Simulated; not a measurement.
## Sr3V2O7: no result

Sr3V2O7 is taken as a measured crystal structure (space group I4/mmm), 12 atoms in the cell. Source: COD entry 7228252, which need not be the ambient phase.

These are results of DFT, r2SCAN, PAW, plane waves, scalar-relativistic, not measurements.

```yaml
crystal:
  lattice:
    - [-1.9195, 1.9195, 10.131]
    - [1.9195, -1.9195, 10.131]
    - [1.9195, 1.9195, -10.131]
  atoms:
    - { symbol: Sr, position: [0.5, 0.5, 0.0] }
    - { symbol: Sr, position: [0.31578, 0.31578, 0.0] }
    - { symbol: Sr, position: [0.68422, 0.68422, 0.0] }
    - { symbol: V, position: [0.0963, 0.0963, 0.0], spin: 2.0 }
    - { symbol: V, position: [0.9037, 0.9037, 0.0], spin: -2.0 }
    - { symbol: O, position: [0.0, 0.0, 0.0] }
    - { symbol: O, position: [0.1932, 0.1932, 0.0] }
    - { symbol: O, position: [0.8068, 0.8068, 0.0] }
    - { symbol: O, position: [0.5949, 0.0949, 0.5] }
    - { symbol: O, position: [0.0949, 0.5949, 0.5] }
    - { symbol: O, position: [0.4051, 0.9051, 0.5] }
    - { symbol: O, position: [0.9051, 0.4051, 0.5] }
magnetization:
  spin_polarized: true
hamiltonian:
  xc: r2scan
  pseudopotentials: { kind: paw }
basis:
  ecutwfc: 500
kpoints:
  mp_grid: { grid: [3, 3, 5] }
scf:
  occupations: { method: fermi_dirac, width: 0.03 }
  lower_state_search: "off"
  algorithm: density_mixing
  max_iter: 100
  mixing: { algorithm: anderson, ndim: 1, beta: 0.2, preconditioner: kerker }
output:
  forces: true
  stress: true
```

The starting density is a sum of atomic densities.

A semilocal functional without U tends to delocalise d and f electrons, and can give a metal where the real compound is an insulator. Only one magnetic start was run, with no search, so the state need not be the lowest.

The run was started with:
```sh
dft run input.yaml --threads 2 --pin off --max-ram 5120MiB --backend cpu --events-out ev --progress --plain --runs-dir out
```

Wall time and machine: 4.1 min on 2 threads of Arm Neoverse V2 (shared host), peak memory 0.78 GiB.

| iteration | Harris–Foulkes energy + 20498 (eV) | largest residual (eV) | M (μB) | absolute moment (μB) |
| --- | --- | --- | --- | --- |
| 1 | 0.3876 | 9.90e+00 | 0.00 | 2.49 |
| 2 | -0.3035 | 7.29e+00 | 0.00 | 2.51 |
| 3 | -0.3184 | 5.67e+00 | 0.00 | 2.49 |
| 4 | -0.3202 | 4.57e+00 | 0.00 | 2.47 |
| 5 | -0.3080 | 3.76e+00 | 0.00 | 2.45 |
| 6 | -0.2860 | 3.15e+00 | 0.00 | 2.43 |
| 10 | -0.1643 | 1.73e+00 | 0.00 | 2.36 |
| 19 | 0.0205 | 6.10e-01 | 0.00 | 2.27 |
| 28 | 0.0916 | 2.47e-01 | 0.00 | 2.24 |
| 37 | 0.1198 | 1.05e-01 | 0.00 | 2.22 |
| 46 | 0.1322 | 4.61e-02 | 0.00 | 2.21 |
| 55 | 0.1378 | 2.05e-02 | 0.00 | 2.21 |
| 64 | 0.1403 | 9.21e-03 | 0.00 | 2.21 |
| 73 | 0.1414 | 4.14e-03 | 0.00 | 2.21 |
| 82 | 0.1419 | 1.86e-03 | 0.00 | 2.21 |
| 91 | 0.1421 | 8.39e-04 | 0.00 | 2.21 |
| 96 | 0.1421 | 5.39e-04 | 0.00 | 2.21 |
| 97 | 0.1421 | 4.93e-04 | 0.00 | 2.21 |
| 98 | 0.1422 | 4.51e-04 | 0.00 | 2.21 |
| 99 | 0.1422 | 4.13e-04 | 0.00 | 2.21 |
| 100 | 0.1422 | 3.78e-04 | 0.00 | 2.21 |

The run ends with: did not converge after 100 iterations: dr2 = 3.78e-4 (threshold 1.00e-7), under the density mixer `anderson` [...]

Diagnose the failure and say what to change.

The residual is still falling at the end, but too slowly: by 4.4 decades in 100 iterations (from 9.9e+00 to 3.8e-04 eV); the run has run out of iterations. The setting at fault is “linear mixing, β 0.2, Kerker”: with the default settings (Broyden mixing, preconditioner Kerker) the same cell converges in 26 iterations, antiferromagnetic, site moments V4 0.74, V5 -0.74 μB, total 0.00 μB per cell, no gap on the k-mesh. With simple mixing and a small β each step removes only a small part of the error. No help: β raised to 0.5 (cycles, last residual 5e+01 eV); β lowered to 0.05 (still too slow, last residual 3e-01 eV); preconditioner removed (diverges, last residual 2e+04 eV).
